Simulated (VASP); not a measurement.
Input of a VASP 6.6.1 run:

File INCAR:

```
ALGO = Fast ; EDIFF = 1E-6
ENCUT = 520 ; GGA = PE
ISIF = 2 ; ISMEAR = 0
ISYM = 0 ; IVDW = 12
LASPH = T ; LCHARG = F
LREAL = Auto ; LWAVE = F
NBANDS = 81 ; NELM = 100
PREC = Accurate ; SIGMA = 0.1
```

File KPOINTS:

```
k-points
0
Gamma
  3 3 1
```

File POSCAR:

```
PtSeS
1.0
    5.5237250998     -3.1891241733      0.0000000000
    0.0000000000      6.3782483465      0.0000000000
    0.0000000000      0.0000000000     10.8527600000
Pt Se S
6 6 6
Direct
    0.0000000000      0.3333333333      0.0040345000
    0.0000000000      0.3333333333      0.5040345000
    0.6666666667      0.6666666667      0.0040345000
    0.6666666667      0.6666666667      0.5040345000
    0.3333333333      1.0000000000      0.0040345000
    0.3333333333      1.0000000000      0.5040345000
    0.0000000000      0.0000000000      0.3808350000
    0.0000000000      0.0000000000      0.8808350000
    0.6666666667      0.3333333333      0.3808350000
    0.6666666667      0.3333333333      0.8808350000
    0.3333333333      0.6666666667      0.3808350000
    0.3333333333      0.6666666667      0.8808350000
    0.3333333333      0.3333333333      0.1151305000
    0.3333333333      0.3333333333      0.6151305000
    0.0000000000      0.6666666667      0.1151305000
    0.0000000000      0.6666666667      0.6151305000
    0.6666666667      1.0000000000      0.1151305000
    0.6666666667      1.0000000000      0.6151305000
```

Potentials or basis: VASP PAW PBE potentials, release 64 (Pt, Se, S).

Command:

```console
$ cat potpaw_PBE.64/Pt/POTCAR potpaw_PBE.64/Se/POTCAR potpaw_PBE.64/S/POTCAR > POTCAR
$ mpirun -np 1 vasp_std > vasp.out
```

**Question.** Predict the band gap on the k mesh.

**Answer.** 0.46 eV.

**Question.** Estimate the largest force.

**Answer.** 0.204 eV/Å.

Forces on the atoms (eV/Å):
```
Pt   0.000  0.000 -0.009
Pt   0.000  0.000 -0.009
Pt   0.000  0.000 -0.009
Pt   0.000  0.000 -0.009
Pt   0.000  0.000 -0.009
Pt   0.000  0.000 -0.009
Se   0.000  0.000  0.204
Se   0.000  0.000  0.204
Se   0.000  0.000  0.204
Se   0.000  0.000  0.204
Se   0.000  0.000  0.204
Se   0.000  0.000  0.204
S    0.000  0.000 -0.195
S    0.000  0.000 -0.195
S    0.000  0.000 -0.195
S    0.000  0.000 -0.195
S    0.000  0.000 -0.195
S    0.000  0.000 -0.195
```

Caveat: the k mesh is coarse (spacing up to 0.58 Å⁻¹), so the values aren't converged; spin-orbit coupling is left out, which moves the levels of the heavy elements; an odd mesh through Γ misses points on the zone boundary, where band edges often lie.

Time and hardware: the PBE+D3(BJ) single point behind this (18 atoms in its input) took 7.1 min of wall time on one MPI rank of Intel Xeon Platinum 8375C (Ice Lake). The host was shared, so the time is rough.
